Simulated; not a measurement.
Single points with PBE, PAW, spin-restricted, at the geometries given.

Problem. Rank them by band gap on the k mesh, smallest first (a metal counts as zero).
A.
LiGaGe (420 eV, 9×9×5 mesh on the cell that ran, as a rule the primitive one, fermi-dirac 0.1 eV)
Space group P6_3mc (No. 186). a = 4.161 Å, b = 4.161 Å, c = 6.761 Å, α = 90.00°, β = 90.00°, γ = 120.00°
| atom | site | symmetry | x | y | z |
| --- | --- | --- | --- | --- | --- |
| Ga | 2b | 3m. | 0.3333 | 0.6667 | 0.0590 |
| Ge | 2b | 3m. | 0.3333 | 0.6667 | 0.4440 |
| Li | 2a | 3m. | 0.0000 | 0.0000 | 0.2470 |
B.
K2AgSb (420 eV, 4×4×4 mesh on the cell that ran, as a rule the primitive one, fermi-dirac 0.1 eV)
```
K Ag Sb
1.0
     5.23386    4.15600    0.00000
     5.23386   -4.15600    0.00000
     0.00000    0.00000   -6.29667
K Ag Sb
4 2 2
Cartesian
  8.6704 -1.2144 -4.7855
  1.7973 1.2144 -1.6371
  8.6704 1.2144 -1.5112
  1.7973 -1.2144 -4.6595
  5.2579 0.0000 0.0000
  5.2098 0.0000 -3.1483
  5.2339 -2.1861 -4.7225
  5.2339 2.1861 -1.5742
```
C.
BeSe (420 eV, 8×8×8 mesh on the cell that ran, as a rule the primitive one, gaussian 0.1858 eV)
```
Be Se
1.0
     0.00000    2.61916    2.61916
     2.61916    0.00000    2.61916
     2.61916    2.61916    0.00000
Be Se
1 1
Direct
  0.00000 0.00000 0.00000
  0.25000 0.25000 0.25000
```

Solution. A (metal), B (1.16 eV), C (2.74 eV).

Origins: K2AgSb, a database entry at a rescaled volume; LiGaGe, a database entry at a rescaled volume; BeSe, a known structure type with other elements, at an estimated volume. Caveats for one or more cells: no spin-orbit coupling, which can shift this gap by tenths of an eV; wide smearing.

Run times: 3 timed runs behind this (inputs of 2 to 8 atoms) took 15 to 81 s of wall time each, on one thread (processor not recorded). The program was a development build.
